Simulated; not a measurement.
# Random displacements in CdTe

Computed with an electronic-structure code, DFT r2SCAN, scalar-relativistic, plane waves, PAW. Settings: plane waves to 520 eV, k-mesh 6×6×4 (Γ-centred), Gaussian smearing 0.05 eV. Spin–orbit coupling is left out, which matters for the heavy elements here. No spin polarisation. Energies are free energies at this smearing, counted from the undisturbed cell; pressure is positive in compression.

Reference structure (as given, not relaxed at this level; this wurtzite form isn't the usual structure):

```xyz
4
Lattice="4.6333 0.0000 0.0000 -2.3166 4.0125 0.0000 0.0000 0.0000 7.6024" Properties=species:S:1:pos:R:3 pbc="T T T"
Cd    0.0000    2.6750    0.0028
Cd    2.3166    1.3375    3.8040
Te    0.0000    2.6750    2.8481
Te    2.3166    1.3375    6.6494
```

The atoms are displaced (Å, in the unstrained cell):

```csv
atom,ux,uy,uz
Cd1,0.113,-0.039,0.112
Cd2,0.131,0.023,0.029
Te3,-0.077,0.046,-0.136
Te4,-0.167,-0.030,-0.004
```

Strain (Voigt, engineering shear): (0.0044, -0.0530, -0.0102, 0.0643, -0.0803, 0.0203).

Problem. What are the energy change, the stress and the forces?

Solution. ΔE = 107.7 meV/atom; stress (xx, yy, zz, yz, xz, xy; compression positive) (0.52, 4.28, 5.11, -0.97, -0.71, -0.97) GPa; gap on the mesh 1.05 eV.
```
atom Fx (eV/Å) Fy Fz
 Cd1      -0.57  -0.51  -1.04
 Cd2      -0.42   0.05   0.03
 Te3       0.19  -0.06   1.53
 Te4       0.81   0.51  -0.52
```

Cost: 1 run of about 2.5 core-minutes, on AMD EPYC (Zen 3) (shared hosts).